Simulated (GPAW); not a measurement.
# Ru: relaxation of cell and atoms with PBEsol

The system is Ru.

```
Ru
1.0
     2.70580    0.00000    0.00000
    -1.35290    2.34329    0.00000
     0.00000    0.00000    4.28190
Ru
2
Direct
  0.66667 0.33333 0.75000
  0.33333 0.66667 0.25000
```

| Property | Result |
| --- | --- |
| Program | GPAW 26.7.0 |
| Task | relaxation of cell and atoms |
| Functional | PBEsol |
| Potentials or basis | PAW data sets generated in the run's folder for this functional |
| Cutoff | 600 eV |
| Basis | pw |
| k mesh | 8 × 8 × 5 |
| Occupations | fermi-dirac, width 0.05 eV |
| Spin | no spin polarisation |
| Maxiter | 150 |
| Optimizer | BFGS |
| Fmax | 0.02 eV/Å |
| Max steps | 60 |
| Convergence | density=1e-05 forces=0.0001 |

```yaml
Relaxed_volume: 13.26 Å³/atom
Relaxed_cell: a = 2.686 Å, b = 2.686 Å, c = 4.246 Å, α = 90.00°, β = 90.00°, γ = 120.00°
Space_group_after_relaxing_to_0.05_Å: P6_3/mmc (No. 194)
Energy_gained_by_relaxing: 6.7 meV/atom
Ionic_steps: 3
Pressure_after_relaxing: 0.1 GPa
Band_gap_on_the_k_mesh: none (metal or under the smearing width)
```

Stress tensor (GPa, compression positive):
```
0.14 0.00 0.00
0.00 0.14 0.00
0.00 0.00 0.05
```

The path:
```csv
step,energy change (eV),largest force (eV/Å),pressure (GPa),volume (Å³)
1,0.0000,0.0000,-7.46,27.15
2,-0.0115,0.0000,-3.13,26.78
3,-0.0135,0.0000,0.11,26.53
```

Final structure:
```xyz
2
Lattice="2.6862 0.0000 0.0000 -1.3431 2.3263 0.0000 0.0000 0.0000 4.2455" Properties=species:S:1:pos:R:3 pbc="T T T"
Ru    1.3431    0.7754    3.1841
Ru    0.0000    1.5509    1.0614
```

Levels at points of the mesh, in eV from the Fermi level:
| k point | band 14 | band 15 | band 16 | band 17 | band 18 | band 19 |
| --- | --- | --- | --- | --- | --- | --- |
| (0.00, 0.00, 0.00) | -1.96 | -1.96 | -1.43 | -1.43 | 1.24 | 1.24 |
| (0.50, 0.50, 0.00) | -1.83 | -1.55 | 1.50 | 1.94 | 2.01 | 4.20 |

It took 28 s on 1 thread of Intel(R) Xeon(R) 6975P-C (Granite Rapids), on a shared host, peak memory 0.17 GiB.

Caveat: the real-space grid changes only in steps as the cell moves.
